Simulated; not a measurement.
# Swapping elements in the structure of Rh

These are results of an electronic-structure code, DFT PBE, scalar-relativistic, plane waves, PAW, not measurements. (420 eV cutoff, 18×18×6 k-mesh, Gaussian smearing of 0.10 eV, no spin polarisation)

Starting point, cell and atoms relaxed:

```
CELL_PARAMETERS angstrom
2.71091 0.00000 0.00000
-1.35546 2.34772 0.00000
0.00000 0.00000 8.84266
ATOMIC_POSITIONS crystal
Rh 0.00000 0.00000 0.00000
Rh 0.33333 0.66667 0.25000
Rh 0.00000 0.00000 0.50000
Rh 0.66667 0.33333 0.75000
```

Each substitution replaces an element on all its sites; cell and atoms are then relaxed within the symmetry of the start. The crystals needn't be the stable forms of their compositions. Lengths are those of the primitive cell. Mesh and smearing follow each crystal's size and gap, and collinear spin was kept, from parallel moments, in Co alone; the others ran without spin polarisation.

Energies of formation count from the elements' standard states in the same functional (gases as molecules, bromine and mercury as crystals, carbon as graphite, phosphorus as black phosphorus), at zero temperature and without zero-point motion.

Spin-orbit coupling is left out, which matters for the bands and energies of heavy elements.

```csv
change,formula,V (Å³/atom),a (Å),b (Å),c (Å),gap (eV),space group,ΔH_f (eV/atom),moment (μB/cell)
none,Rh,14.07,2.711,2.711,8.843,metal,P6_3/mmc (194),0.019,0.00
Rh→Ir,Ir,14.53,2.739,2.739,8.941,metal,P6_3/mmc (194),0.037,0.00
Rh→Ru,Ru,13.82,2.706,2.706,8.714,metal,P6_3/mmc (194),0.081,0.00
Rh→Co,Co,10.88,2.491,2.491,8.093,metal,P6_3/mmc (194),0.004,6.52
Rh→Pd,Pd,15.35,2.780,2.780,9.179,metal,P6_3/mmc (194),0.016,0.00
```

Cost: 10 of the runs behind this needed 2.7 s to 3.2 min of wall time each (median 53 s), on 1 to 4 threads of Arm Neoverse V1 or Arm Neoverse V2 (where recorded). Launch command of the longest: `dft run input.yaml --threads 1 --pin off --max-ram 2560MiB --backend cpu --events-out ev --progress --plain --runs-dir out`. Some hosts were shared with other jobs. The program was a development build.
